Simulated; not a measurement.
**CuS, a database entry at a rescaled volume**

```
Cu S
1.0
     3.78449    0.00000    0.00000
    -1.89224    3.27746    0.00000
     0.00000    0.00000   16.33233
Cu S
6 6
Cartesian
  0.0000 2.1850 12.2492
  1.8922 1.0925 4.0831
  0.0000 2.1850 1.7515
  1.8922 1.0925 9.9176
  0.0000 2.1850 6.4147
  1.8922 1.0925 14.5809
  0.0000 2.1850 4.0831
  1.8922 1.0925 12.2492
  0.0000 0.0000 1.0404
  0.0000 0.0000 9.2065
  0.0000 0.0000 7.1258
  0.0000 0.0000 15.2920
```

Level: r2SCAN, no spin polarisation; 500 eV; 10×10×2 Γ-centred mesh; fermi-dirac occupations (width 0.0688 eV); the program, fixed geometry.

Question: What is the formation energy?

Answer: -0.28 eV an atom against the elements' usual phases (free molecules for gases, crystals otherwise, with no correction for O₂ or N₂), so it is bound against them; other compounds may still compete. Relaxing would lower it.

Question: Give the Bader charges.

Answer: Bader charges in e: Cu +0.53 to +0.58, S -0.84 to -0.42. In the mean Cu gives up most and S takes most.

Question: What does the stress say?

Answer: The pressure is -0.4 GPa (compression positive), so with the atoms held at these fractions the cell is close to zero pressure. The principal stresses -1.0, -1.0, 0.6 GPa differ, so its shape would change too.

Question: Where is the largest force?

Answer: The largest is on S9 (and as large on other atoms): 0.28 eV/Å, components (0.00, 0.00, 0.28). It makes 180° with the line to a nearest neighbour, S12 at 2.08 Å, pointing away from it.

Question: Metal or insulator?

Answer: It is a metal, with about 3.7 states/eV a cell as the mean within 0.25 eV of the Fermi level, mostly S p (51 %) and Cu d (43 %).

Origin: a database entry at a rescaled volume. Caveats: many states at the Fermi level without spin polarisation, so a magnetic state may lie lower.

It took 3.2 min on 1 thread of Intel(R) Xeon(R) Platinum 8488C (Sapphire Rapids), on a shared host, peak memory 1.5 GiB, starting from a saved density. The time holds forces, stress, Bader, DOS, bands, ELF.
